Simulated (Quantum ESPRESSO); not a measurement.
TaRu under changes of volume

One of the cells (16.185 Å³/atom); the others are scaled copies at fixed shape and fractional positions:

```
CELL_PARAMETERS angstrom
3.18700 0.00000 0.00000
0.00000 3.18700 0.00000
0.00000 0.00000 3.18700
ATOMIC_POSITIONS crystal
Ta 0.50000 0.50000 0.50000
Ru 0.00000 0.00000 0.00000
```

```yaml
Program: Quantum ESPRESSO 7.5
Functional: PBE
Potentials_or_basis: SSSP 1.3 efficiency PBE
Cutoff: 816 eV
Density_cutoff: 5987 eV
k_mesh: 8 × 8 × 8
Occupations: fermi-dirac, width 0.05 eV
Spin: no spin polarisation
```

```csv
volume (Å³/atom),energy over the lowest point (meV/atom),pressure (GPa)
15.214,30.84,13.8
15.538,9.43,7.5
15.861,0.00,1.9
16.185,?,?
16.509,12.25,-7.6
16.833,31.83,-11.7
17.156,59.14,-15.3
```

Problem. What does the run at 16.185 Å³/atom give?

Solution. Energy over the lowest point 1.31 meV/atom; pressure -3.1 GPa.

Worked out: A Birch-Murnaghan fit of order 3 (a polynomial in V^(-2/3)) to the other rows has its minimum at 15.98 Å³/atom with B0 = V·E''(V) = 252 GPa and B' = 4.3. It gives 1.30 meV/atom at 16.185 Å³/atom, against the run's 1.31, and -dE/dV = -3.1 GPa, against -3.1.

Energies are extrapolated to zero smearing.

Run times: 7 timed runs behind this (PBE single point; inputs of 2 atoms) took 20 to 24 s of wall time each (median 22 s), on one thread of Arm Neoverse V2. Launch command: `OMP_NUM_THREADS=1 pw.x -in pw.in > pw.out`. The hosts were shared with other jobs.
